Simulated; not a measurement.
Where the states of BiSe lie

```cif
data_structure
_symmetry_space_group_name_H-M 'P 1'
_symmetry_Int_Tables_number 1
_cell_length_a 4.1775
_cell_length_b 4.1775
_cell_length_c 18.1104
_cell_angle_alpha 92.764
_cell_angle_beta 92.764
_cell_angle_gamma 89.820
_cell_volume 315.31
loop_
_atom_site_label
_atom_site_type_symbol
_atom_site_fract_x
_atom_site_fract_y
_atom_site_fract_z
_atom_site_occupancy
Bi1 Bi 0.28051 0.28051 0.59617 1
Bi2 Bi 0.71949 0.71949 0.40383 1
Se1 Se 0.75927 0.75927 0.57059 1
Se2 Se 0.24073 0.24073 0.42941 1
```

The runs use the primitive cell with vectors (2.959, -2.949, 0.000), (2.959, 2.949, 0.000), (-1.233, 0.000, 18.068) Å, to which the k mesh refers.

The cell is the one relaxed in the Materials Project (mp-1063755), not relaxed further here; entries there can be hypothetical.

Spin–orbit coupling is left out, though it moves levels of the heavy atoms by tenths of an eV or more.

Level of theory: DFT, PBEsol, all-electron LAPW, scalar-relativistic.

Settings: a Γ-centred 10×10×3 k mesh, Fermi–Dirac smearing of 0.05 eV, basis error target 0.5 meV/atom, no spin polarisation.

States per eV and cell, averaged over 0.6 eV, from -10.0 to 5.4 eV, with energies (bin centres) from the Fermi level; empty bins are left out. 

```tsv
E (eV)	total
-9.8	0.60
-9.2	0.23
-6.2	0.21
-5.6	0.84
-5.0	2.12
-4.4	3.41
-3.8	3.30
-3.2	3.85
-2.6	3.61
-2.0	2.44
-1.4	0.22
-0.8	1.40
-0.2	2.23
0.4	2.73
1.0	3.20
1.6	2.80
2.2	2.64
2.8	3.99
3.4	1.18
4.0	2.24
4.6	3.29
5.2	4.01
```

Run time: the run behind this (4 atoms in its input) needed 6.8 min of wall time on one thread (processor not recorded). The program was a development build.
